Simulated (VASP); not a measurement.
Write the native input for VASP 6.6.1 that does the following.

| Property | Result |
| --- | --- |
| Task | relaxation of cell and atoms |
| Functional | PBE |
| Potentials or basis | VASP PAW PBE potentials, release 64 (P, W) |
| Cutoff | 300 eV |
| k mesh | 4 × 6 × 3 |
| Occupations | methfessel-paxton, width 0.1 eV |
| Spin | no spin polarisation |
| Further INCAR settings | ALGO = Normal; EDIFF = 1e-07; IBRION = 2; EDIFFG = -0.005; NSW = 90; ISIF = 3 |

The structure of PW lies in POSCAR:

```
PW                                      
1.0
    5.7426631206      0.0000000000      0.0000000000
   -0.0000000000      3.2684790299      0.0000000000
    0.0000000000      0.0000000000      6.2293504227
  P               W             
     4     4
Direct
     0.8156031606302463    0.7500000000000000    0.5666721405540638
     0.1843968393697538    0.2500000000000000    0.4333278594459358
     0.6843968393697537    0.2500000000000000    0.0666721405540642
     0.3156031606302463    0.7500000000000000    0.9333278594459362
     0.9864102751007671    0.7500000000000000    0.1876425515780310
     0.0135897248992330    0.2500000000000000    0.8123574484219688
     0.5135897248992329    0.2500000000000000    0.6876425515780312
     0.4864102751007670    0.7500000000000000    0.3123574484219691
```

These files were run (other wordings do the same):

INCAR

```
SYSTEM = PW
  PREC = Accurate
  ENCUT = 300
  EDIFF = 1E-7
  ISMEAR = 1
  SIGMA = 0.1
  LREAL = .False.
  LASPH = .True.
  NELM = 80
  ALGO = Normal
  ISIF = 3
  LWAVE = .False.
  LCHARG = .False.
  GGA = PE
  IBRION = 2
  NSW = 90
  EDIFFG = -0.005
  KPAR = 4
```

KPOINTS

```
regular mesh
0
Gamma
  4 6 3
  0 0 0
```

Potentials or basis: VASP PAW PBE potentials, release 64 (P, W).

Launch:

```console
$ cat potpaw_PBE.64/P/POTCAR potpaw_PBE.64/W/POTCAR > POTCAR
$ mpirun -np 4 vasp_std > vasp.out
```

Results of the run:

- Energy gained by relaxing: 0.0 meV/atom
- Ionic steps: 6
- Pressure after relaxing: 0.0 GPa
- Largest force after relaxing: 0.004 eV/Å
- Band gap on the k mesh: none (metal or under the smearing width)

Caveat: the cutoff is under 1.25 times the usual one of these potentials, so pressure, stress and relaxed cells hold a basis-set (Pulay) error.

Wall time 31 s on 4 MPI ranks on AMD EPYC 7R13 Processor (Zen 3), on a shared host, peak memory 0.16 GiB a rank.
